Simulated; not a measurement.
TiAu: spin order and energy

```
Ti Au
1.0
     3.27894    0.00000    0.00000
     0.00000    3.27894    0.00000
     0.00000    0.00000    3.27894
Ti Au
1 1
Direct
  0.50000 0.50000 0.50000
  0.00000 0.00000 0.00000
```

Atom numbers follow the list: Ti1, Au2.

The cell is the one relaxed in the Materials Project (mp-11259), not relaxed further here; entries there can be hypothetical.

Other magnetic orders may lie lower; this is the state that the run reached.

These are results of DFT, PBEsol, all-electron LAPW, scalar-relativistic, not measurements.

Numerical set-up: a Γ-centred 10×10×10 k mesh, Fermi–Dirac smearing of 0.03 eV, basis error target 0.5 meV/atom. PBEsol unless a row says otherwise.

Energies are extrapolated to zero smearing; site moments are those inside atomic spheres.

| run | E − E(first) (meV/atom) | spin moment Ti1 (μB) | cell spin moment (μB) | gap (eV) | P (GPa) |
| --- | --- | --- | --- | --- | --- |
| ferromagnetic start | 0 | ? | 1.02 | none | -6.6 |
| no spin polarisation | ? | 0 | 0 | none | -7.9 |
| spin-orbit coupling on | – | – | ? | none | -7.6 |

Q: Give the missing entry: row "no spin polarisation", column "E − E(first) (meV/atom)".

A: 8.

Q: What belongs in the row "spin-orbit coupling on", column "cell spin moment (μB)"?

A: 0.92.

Q: What belongs in the row "ferromagnetic start", column "spin moment Ti1 (μB)"?

A: 0.78.

From crystal-made all-electron datasets, the contact spin densities (averaged over the Thomson radius about each nucleus) in the first state are Ti1 -0.59, Au2 -5.74 e/Å³ (up less down).

Q: What Fermi-contact hyperfine field is that at Au2?

A: B = (2μ0/3) μB ρs(0) = 7.769 T·Å³ × (-5.74) = -44.6 T, opposed to the magnetisation of the spin-up electrons. Orbital and dipolar fields aren't included.

Cost: 4 timed runs behind this (inputs of 2 atoms) took 23 s to 16 min of wall time each, on one thread of Arm Neoverse V1 (where recorded). Some hosts were shared, so the times are rough. The program was a development build.
